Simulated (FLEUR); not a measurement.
# AlPt (Pm-3m) in FLEUR: notebook

Runs on AlPt. Level: SCAN. Tasks: band structure, equation of state.

Everything below comes from runs of FLEUR MaX-R8.1 (later development tree). Logs are shortened: lines on timing, memory, paths and dates and some standing lists are left out, and cuts for length are marked.

### 1 The structure

Symmetry: Pm-3m, No. 221, cubic system. The conventional cell has a = 3.092 Å, b = 3.092 Å, c = 3.092 Å, α = 90.00°, β = 90.00°, γ = 90.00°. Around Pt (site symmetry m-3m) lie 8 Al at 2.68 Å. Al (site symmetry m-3m) has 8 Pt at 2.68 Å as nearest neighbours.

Measurements of this composition are mostly on another form, of space group No. 198.

### 2 Band structure, SCAN

Contents of inp.xml:

```xml
<?xml version="1.0" encoding="UTF-8" standalone="no"?>
<fleurInput fleurInputVersion="0.39">
   <comment>
      AlPt                                                                                                
   </comment>
   <calculationSetup>
      <cutoffs Kmax="5.16" Gmax="16.0" GmaxXC="16.0" numbands="0"/>
      <scfLoop itmax="80" minDistance="0.0001" maxIterBroyd="30" imix="Anderson" alpha="0.05" precondParam="0.0" spinf="2.0" sdNocoIR="T"/>
      <coreElectrons ctail="F" frcor="F" kcrel="0" coretail_lmax="0"/>
      <xcFunctional name="LibXC" relativisticCorrections="F">
         <LibXCName exchange="mgga_x_scan" correlation="mgga_c_scan"/>
         <AuxGGA exchange="117" correlation="130"/>
      </xcFunctional>
      <magnetism jspins="1"/>
      <soc l_soc="F" theta="0.0" phi="0.0" spav="F"/>
      <expertModes spex="0" secvar="F"/>
      <geometryOptimization l_f="F" forcealpha="1.0" forcemix="BFGS" epsdisp="0.00001" epsforce="0.00001"/>
      <ldaU l_linMix="F" mixParam="0.05" spinf="1.0"/>
   </calculationSetup>
   <cell>
      <bzIntegration valenceElectrons="29.0" mode="hist" fermiSmearingEnergy="0.00183747">
         <kPointListSelection listName="default-1"/>
         <!-- k-points included here -->
         <xi:include xmlns:xi="http://www.w3.org/2001/XInclude" href="kpts.xml"> </xi:include>
      </bzIntegration>
      <!-- symmetry operations included here -->
[... 35 lines left out ...]
         </electronConfig>
         <energyParameters s="3" p="3" d="3" f="4"/>
         <lo type="SCLO" l="0" n="2" eDeriv="0"/>
         <lo type="SCLO" l="1" n="2" eDeriv="0"/>
         <lo type="SCLO" l="2" n="3" eDeriv="2"/>
         <lo type="SCLO" l="3" n="4" eDeriv="2"/>
      </species>
   </atomSpecies>
   <atomGroups>
      <atomGroup species="Platinum (Pt)">
         <relPos label="                   1">1.000/2.000 1.000/2.000 1.000/2.000</relPos>
         <force calculate="T" relaxXYZ="TTT"/>
      </atomGroup>
      <atomGroup species="Aluminum (Al)">
         <relPos label="                   2">.0000000000 .0000000000 .0000000000</relPos>
         <force calculate="T" relaxXYZ="TTT"/>
      </atomGroup>
   </atomGroups>
   <output dos="F" band="F" slice="F">
      <checks vchk="F" cdinf="F"/>
      <bandDOS minEnergy="-.5*Htr" maxEnergy="0.5*Htr" sigma="0.015" storeEVData="T"/>
      <vacuumDOS vacdos="F" integ="F" star="F" nstars="0" locx1="0.0" locy1="0.0" locx2="0.0" locy2="0.0" nstm="0" tworkf="0.0"/>
      <unfoldingBand unfoldBand="F" supercellX="1" supercellY="1" supercellZ="1"/>
      <plotting iplot="0" polar="F">
         <plot TwoD="T" vec1="  1.0  0.0  0.0" vec2="  0.0  1.0  0.0" vec3="  0.0  0.0  1.0" zero="  0.0  0.0  0.0" file="plot"/>
      </plotting>
      <chargeDensitySlicing numkpt="0" minEigenval="0.0" maxEigenval="0.0" nnne="0" pallst="F"/>
      <specialOutput eonly="F"/>
      <moessbauerParams electricFieldGradient="T" isomerShift="T" coreHyperfine="T" valenceHyperfine="T"/>
      <magneticCircularDichroism mcd="F" energyLo="-10.0" energyUp="0.0"/>
   </output>
  <!-- We include the file relax.xml here to enable relaxations (see documentation) -->
  <xi:include xmlns:xi="http://www.w3.org/2001/XInclude" href="relax.xml"> <xi:fallback/> </xi:include>
</fleurInput>
```

Contents of crystal.txt:

```
AlPt
&input cartesian=F /
3.0915460000  0.0000000000  0.0000000000
0.0000000000  3.0915460000  0.0000000000
0.0000000000  0.0000000000  3.0915460000
1.8897261246
1.0 1.0 1.0

2
78 0.5000000000  0.5000000000  0.5000000000
13 0.0000000000  0.0000000000  0.0000000000

&kpt div1=9 div2=9 div3=9 gamma=T /
```

Contents of inp.xml (bands):

```
<?xml version="1.0" encoding="UTF-8" standalone="no"?>
<fleurInput fleurInputVersion="0.39">
   <comment>
      AlPt                                                                                                
   </comment>
   <calculationSetup>
      <cutoffs Kmax="5.16" Gmax="16.0" GmaxXC="16.0" numbands="0"/>
      <scfLoop itmax="80" minDistance="0.0001" maxIterBroyd="30" imix="Anderson" alpha="0.05" precondParam="0.0" spinf="2.0" sdNocoIR="T"/>
      <coreElectrons ctail="F" frcor="F" kcrel="0" coretail_lmax="0"/>
      <xcFunctional name="LibXC" relativisticCorrections="F">
         <LibXCName exchange="mgga_x_scan" correlation="mgga_c_scan"/>
         <AuxGGA exchange="117" correlation="130"/>
      </xcFunctional>
      <magnetism jspins="1"/>
      <soc l_soc="F" theta="0.0" phi="0.0" spav="F"/>
      <expertModes spex="0" secvar="F"/>
      <geometryOptimization l_f="F" forcealpha="1.0" forcemix="BFGS" epsdisp="0.00001" epsforce="0.00001"/>
      <ldaU l_linMix="F" mixParam="0.05" spinf="1.0"/>
   </calculationSetup>
   <cell>
      <bzIntegration valenceElectrons="29.0" mode="hist" fermiSmearingEnergy="0.00183747">
         <kPointListSelection listName="path-1"/>
         <!-- k-points included here -->
         <xi:include xmlns:xi="http://www.w3.org/2001/XInclude" href="kpts.xml"> </xi:include>
      </bzIntegration>
      <!-- symmetry operations included here -->
[... 35 lines left out ...]
         </electronConfig>
         <energyParameters s="3" p="3" d="3" f="4"/>
         <lo type="SCLO" l="0" n="2" eDeriv="0"/>
         <lo type="SCLO" l="1" n="2" eDeriv="0"/>
         <lo type="SCLO" l="2" n="3" eDeriv="2"/>
         <lo type="SCLO" l="3" n="4" eDeriv="2"/>
      </species>
   </atomSpecies>
   <atomGroups>
      <atomGroup species="Platinum (Pt)">
         <relPos label="                   1">1.000/2.000 1.000/2.000 1.000/2.000</relPos>
         <force calculate="T" relaxXYZ="TTT"/>
      </atomGroup>
      <atomGroup species="Aluminum (Al)">
         <relPos label="                   2">.0000000000 .0000000000 .0000000000</relPos>
         <force calculate="T" relaxXYZ="TTT"/>
      </atomGroup>
   </atomGroups>
   <output dos="F" band="T" slice="F">
      <checks vchk="F" cdinf="F"/>
      <bandDOS minEnergy="-.5*Htr" maxEnergy="0.5*Htr" sigma="0.015" storeEVData="T"/>
      <vacuumDOS vacdos="F" integ="F" star="F" nstars="0" locx1="0.0" locy1="0.0" locx2="0.0" locy2="0.0" nstm="0" tworkf="0.0"/>
      <unfoldingBand unfoldBand="F" supercellX="1" supercellY="1" supercellZ="1"/>
      <plotting iplot="0" polar="F">
         <plot TwoD="T" vec1="  1.0  0.0  0.0" vec2="  0.0  1.0  0.0" vec3="  0.0  0.0  1.0" zero="  0.0  0.0  0.0" file="plot"/>
      </plotting>
      <chargeDensitySlicing numkpt="0" minEigenval="0.0" maxEigenval="0.0" nnne="0" pallst="F"/>
      <specialOutput eonly="F"/>
      <moessbauerParams electricFieldGradient="T" isomerShift="T" coreHyperfine="T" valenceHyperfine="T"/>
      <magneticCircularDichroism mcd="F" energyLo="-10.0" energyUp="0.0"/>
   </output>
  <!-- We include the file relax.xml here to enable relaxations (see documentation) -->
  <xi:include xmlns:xi="http://www.w3.org/2001/XInclude" href="relax.xml"> <xi:fallback/> </xi:include>
</fleurInput>
```

Potentials or basis: all-electron, FLAPW.

On the command line:

```bash
$ inpgen -f crystal.txt -profile fastHighL
$ # inp.xml edited to the form shown
$ fleur_MPI
$ fleur_MPI   # second run, on inp.xml (bands)
```

Log:

```text
Welcome to FLEUR        (www.flapw.de)
      MaX-Release 8.1          (www.max-centre.eu)
 func_ids         267         263         267         263
 MetaGGA potential functional detected - V_tau will be computed
 Auxiliary Potential for radial basis: exchange=         117  correlation=         130
The functional 'SCAN exchange of Sun, Ruzsinszky, and Perdew' is an exchange functional, it belongs to the 'MGGA' family and is defined in the reference(s):
[1] J. Sun, A. Ruzsinszky, and J. P. Perdew.,  Phys. Rev. Lett. 115, 036402 (2015)
The functional 'SCAN correlation of Sun, Ruzsinszky, and Perdew' is a correlation functional, it belongs to the 'MGGA' family and is defined in the reference(s):
[1] J. Sun, A. Ruzsinszky, and J. P. Perdew.,  Phys. Rev. Lett. 115, 036402 (2015)
 Using same functional for VXC and EXC

 ========== k-point set info ==========
 Selected k-point list: default-1
 k-point list type: mesh
 9 x 9 x 9
 Number of k points: 35

 ------------Calculation Setup---------------------------
 Number of MPI-tasks      :            1
 Number of PE/node        :            1
 Number of OMP-threads    :            1
 Most efficient MPI parallelization for:
           1           5           7          35
 Additional eigenvalue parallelization possible
 Number of basis functions:          544
 Approximate size of matrices (H+S) per k-point:         0.004 GB
 --------------------------------------------------------
The functional 'Hammer, Hansen, and Norskov' is an exchange functional, it belongs to the 'GGA' family and is defined in the reference(s):
[1] B. Hammer, L. B. Hansen, and J. K. Nørskov.,  Phys. Rev. B 59, 7413 (1999)
The functional 'Perdew, Burke & Ernzerhof' is a correlation functional, it belongs to the 'GGA' family and is defined in the reference(s):
[1] J. P. Perdew, K. Burke, and M. Ernzerhof.,  Phys. Rev. Lett. 77, 3865 (1996)
[2] J. P. Perdew, K. Burke, and M. Ernzerhof.,  Phys. Rev. Lett. 78, 1396 (1997)
 Using same functional for VXC and EXC
 Using auxiliary GGA potential for the first iteration of MetaGGA calculation.
 Reset of history
 Reset of history
 Iteration:     1   Distance:      50.89249415 me/bohr^3
The functional 'Hammer, Hansen, and Norskov' is an exchange functional, it belongs to the 'GGA' family and is defined in the reference(s):
[1] B. Hammer, L. B. Hansen, and J. K. Nørskov.,  Phys. Rev. B 59, 7413 (1999)
The functional 'Perdew, Burke & Ernzerhof' is a correlation functional, it belongs to the 'GGA' family and is defined in the reference(s):
[1] J. P. Perdew, K. Burke, and M. Ernzerhof.,  Phys. Rev. Lett. 77, 3865 (1996)
[2] J. P. Perdew, K. Burke, and M. Ernzerhof.,  Phys. Rev. Lett. 78, 1396 (1997)
 Using same functional for VXC and EXC
 Iteration:     2   Distance:      48.19777950 me/bohr^3
The functional 'Hammer, Hansen, and Norskov' is an exchange functional, it belongs to the 'GGA' family and is defined in the reference(s):
[1] B. Hammer, L. B. Hansen, and J. K. Nørskov.,  Phys. Rev. B 59, 7413 (1999)
The functional 'Perdew, Burke & Ernzerhof' is a correlation functional, it belongs to the 'GGA' family and is defined in the reference(s):
[1] J. P. Perdew, K. Burke, and M. Ernzerhof.,  Phys. Rev. Lett. 77, 3865 (1996)
[2] J. P. Perdew, K. Burke, and M. Ernzerhof.,  Phys. Rev. Lett. 78, 1396 (1997)
 Using same functional for VXC and EXC
 Iteration:     3   Distance:      45.66640812 me/bohr^3
The functional 'Hammer, Hansen, and Norskov' is an exchange functional, it belongs to the 'GGA' family and is defined in the reference(s):
[1] B. Hammer, L. B. Hansen, and J. K. Nørskov.,  Phys. Rev. B 59, 7413 (1999)
The functional 'Perdew, Burke & Ernzerhof' is a correlation functional, it belongs to the 'GGA' family and is defined in the reference(s):
[1] J. P. Perdew, K. Burke, and M. Ernzerhof.,  Phys. Rev. Lett. 77, 3865 (1996)
[2] J. P. Perdew, K. Burke, and M. Ernzerhof.,  Phys. Rev. Lett. 78, 1396 (1997)
 Using same functional for VXC and EXC
 Iteration:     4   Distance:      13.57830093 me/bohr^3
The functional 'Hammer, Hansen, and Norskov' is an exchange functional, it belongs to the 'GGA' family and is defined in the reference(s):
[1] B. Hammer, L. B. Hansen, and J. K. Nørskov.,  Phys. Rev. B 59, 7413 (1999)
The functional 'Perdew, Burke & Ernzerhof' is a correlation functional, it belongs to the 'GGA' family and is defined in the reference(s):
[1] J. P. Perdew, K. Burke, and M. Ernzerhof.,  Phys. Rev. Lett. 77, 3865 (1996)
[2] J. P. Perdew, K. Burke, and M. Ernzerhof.,  Phys. Rev. Lett. 78, 1396 (1997)
 Using same functional for VXC and EXC
 Iteration:     5   Distance:       2.00575884 me/bohr^3
The functional 'Hammer, Hansen, and Norskov' is an exchange functional, it belongs to the 'GGA' family and is defined in the reference(s):
[1] B. Hammer, L. B. Hansen, and J. K. Nørskov.,  Phys. Rev. B 59, 7413 (1999)
The functional 'Perdew, Burke & Ernzerhof' is a correlation functional, it belongs to the 'GGA' family and is defined in the reference(s):
[1] J. P. Perdew, K. Burke, and M. Ernzerhof.,  Phys. Rev. Lett. 77, 3865 (1996)
[2] J. P. Perdew, K. Burke, and M. Ernzerhof.,  Phys. Rev. Lett. 78, 1396 (1997)
 Using same functional for VXC and EXC
 Iteration:     6   Distance:       1.73783409 me/bohr^3
The functional 'Hammer, Hansen, and Norskov' is an exchange functional, it belongs to the 'GGA' family and is defined in the reference(s):
[1] B. Hammer, L. B. Hansen, and J. K. Nørskov.,  Phys. Rev. B 59, 7413 (1999)
The functional 'Perdew, Burke & Ernzerhof' is a correlation functional, it belongs to the 'GGA' family and is defined in the reference(s):
[1] J. P. Perdew, K. Burke, and M. Ernzerhof.,  Phys. Rev. Lett. 77, 3865 (1996)
[2] J. P. Perdew, K. Burke, and M. Ernzerhof.,  Phys. Rev. Lett. 78, 1396 (1997)
 Using same functional for VXC and EXC
[... 47 lines left out ...]
[2] J. P. Perdew, K. Burke, and M. Ernzerhof.,  Phys. Rev. Lett. 78, 1396 (1997)
 Using same functional for VXC and EXC
 Iteration:    14   Distance:       0.00125545 me/bohr^3
The functional 'Hammer, Hansen, and Norskov' is an exchange functional, it belongs to the 'GGA' family and is defined in the reference(s):
[1] B. Hammer, L. B. Hansen, and J. K. Nørskov.,  Phys. Rev. B 59, 7413 (1999)
The functional 'Perdew, Burke & Ernzerhof' is a correlation functional, it belongs to the 'GGA' family and is defined in the reference(s):
[1] J. P. Perdew, K. Burke, and M. Ernzerhof.,  Phys. Rev. Lett. 77, 3865 (1996)
[2] J. P. Perdew, K. Burke, and M. Ernzerhof.,  Phys. Rev. Lett. 78, 1396 (1997)
 Using same functional for VXC and EXC
 Iteration:    15   Distance:       0.00087050 me/bohr^3
The functional 'Hammer, Hansen, and Norskov' is an exchange functional, it belongs to the 'GGA' family and is defined in the reference(s):
[1] B. Hammer, L. B. Hansen, and J. K. Nørskov.,  Phys. Rev. B 59, 7413 (1999)
The functional 'Perdew, Burke & Ernzerhof' is a correlation functional, it belongs to the 'GGA' family and is defined in the reference(s):
[1] J. P. Perdew, K. Burke, and M. Ernzerhof.,  Phys. Rev. Lett. 77, 3865 (1996)
[2] J. P. Perdew, K. Burke, and M. Ernzerhof.,  Phys. Rev. Lett. 78, 1396 (1997)
 Using same functional for VXC and EXC
 Iteration:    16   Distance:       0.00010600 me/bohr^3
The functional 'Hammer, Hansen, and Norskov' is an exchange functional, it belongs to the 'GGA' family and is defined in the reference(s):
[1] B. Hammer, L. B. Hansen, and J. K. Nørskov.,  Phys. Rev. B 59, 7413 (1999)
The functional 'Perdew, Burke & Ernzerhof' is a correlation functional, it belongs to the 'GGA' family and is defined in the reference(s):
[1] J. P. Perdew, K. Burke, and M. Ernzerhof.,  Phys. Rev. Lett. 77, 3865 (1996)
[2] J. P. Perdew, K. Burke, and M. Ernzerhof.,  Phys. Rev. Lett. 78, 1396 (1997)
 Using same functional for VXC and EXC
 Iteration:    17   Distance:       0.00010540 me/bohr^3
The functional 'Hammer, Hansen, and Norskov' is an exchange functional, it belongs to the 'GGA' family and is defined in the reference(s):
[1] B. Hammer, L. B. Hansen, and J. K. Nørskov.,  Phys. Rev. B 59, 7413 (1999)
The functional 'Perdew, Burke & Ernzerhof' is a correlation functional, it belongs to the 'GGA' family and is defined in the reference(s):
[1] J. P. Perdew, K. Burke, and M. Ernzerhof.,  Phys. Rev. Lett. 77, 3865 (1996)
[2] J. P. Perdew, K. Burke, and M. Ernzerhof.,  Phys. Rev. Lett. 78, 1396 (1997)
 Using same functional for VXC and EXC
 Iteration:    18   Distance:       0.00005354 me/bohr^3

 ********************************************************************
 Run finished successfully
 Stop message:
   all done
 ********************************************************************
```

It took 70 s on 1 thread of Intel Xeon Platinum 8488C (Sapphire Rapids), shared host; peak memory 0.09 GiB.

What came out:

| Item | Value |
| --- | --- |
| Free energy | -508551.9137 eV |
| Band gap along the path | none (metal or under the smearing width) |
| Valence electrons inside the program's atomic spheres | Pt 17.10; Al 8.66 (radii Pt 2.62, Al 1.9 bohr) |

Levels at the corners of the path, in eV from the Fermi level:
| point | band 12 | band 13 | band 14 | band 15 | band 16 | band 17 |
| --- | --- | --- | --- | --- | --- | --- |
| Γ | -2.63 | -2.63 | -2.63 | 4.20 | 4.20 | 4.20 |
| X | -4.15 | -4.15 | -2.42 | -0.92 | 6.46 | 9.00 |
| M | -3.80 | -3.40 | -3.40 | -1.40 | 0.89 | 4.02 |
| Γ | -2.63 | -2.63 | -2.63 | 4.20 | 4.20 | 4.20 |
| R | -1.31 | -1.31 | 1.36 | 1.71 | 1.71 | 1.71 |
| X | -4.15 | -4.15 | -2.42 | -0.92 | 6.46 | 9.00 |
| M | -3.80 | -3.40 | -3.40 | -1.40 | 0.89 | 4.02 |
| R | -1.31 | -1.31 | 1.36 | 1.71 | 1.71 | 1.71 |

Core levels (eV from the Fermi level):
```
atom                                                                                                                                                                                                                                     levels
1 Pt  1s1/2 -78315.1, 2s1/2 -13744.8, 2p1/2 -13170.4, 2p3/2 -11441.3, 3s1/2 -3226.1, 3p1/2 -2969.0, 3p3/2 -2588.8, 4s1/2 -691.1, 3d3/2 -2162.0, 3d5/2 -2080.1, 4p1/2 -582.1, 4p3/2 -491.5, 4d3/2 -313.3, 4d5/2 -296.5, 4f5/2 -68.9, 4f7/2 -65.5
2 Al                                                                                                                                                                                                                              1s1/2 -1506.8
```

Caveat: the meta-GGA is that of a development version, with a GGA for the radial functions and cores and without core tails; spin-orbit coupling is left out, which moves the levels of the heavy elements.

[end of part 1 of 2]
